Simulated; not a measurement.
# GaCuSe2 (I-42d): equation of state

How stiff is GaCuSe2 in PBEsol, and what volume does it want? The cell is scaled to several volumes.

All numbers are computed with an electronic-structure code; they aren't measurements. Logs are shortened: lines on timing, memory, paths and dates and some standing lists are left out, and cuts for length are marked.

### Step 1. The crystal as given

Symmetry: I-42d, No. 122, tetragonal system. The conventional cell has a = 5.619 Å, b = 5.619 Å, c = 11.026 Å, α = 90.00°, β = 90.00°, γ = 90.00°. Se (site symmetry 2) is surrounded by 2 Ga at 2.42 Å and 2 Cu at 2.42 Å. Ga (site symmetry -4) is surrounded by 4 Se at 2.42 Å. Cu (site symmetry -4) has 4 Se at 2.42 Å as nearest neighbours.

### Step 2. Equation of state, PBEsol

Potentials or basis: all-electron LAPW, scalar-relativistic.

No new run: the results of the series are fitted here.

Results:

| Quantity | Value |
| --- | --- |
| Equilibrium volume | 21.55 Å³/atom |
| Bulk modulus at fixed shape and positions | 70 GPa |
| Pressure derivative of the bulk modulus | 4.9 |

Energy against volume, from the lowest point:
| volume (Å³/atom) | energy (meV/atom) |
| --- | --- |
| 20.453 | 13.10 |
| 20.888 | 4.28 |
| 21.323 | 0.09 |
| 21.759 | 0.00 |
| 22.194 | 3.57 |
| 22.629 | 10.37 |
| 23.064 | 20.06 |

Caveat: the cell was scaled at fixed shape and fractional positions, which overstates the stiffness of a crystal with free parameters, most of all of layers and chains; the run has no spin polarisation.

The PBEsol equation of state behind this (8 atoms in its input) took 8.3 min on 4 threads of Intel Xeon 6975P-C (Granite Rapids). The host was shared with other jobs. The program was a development build.
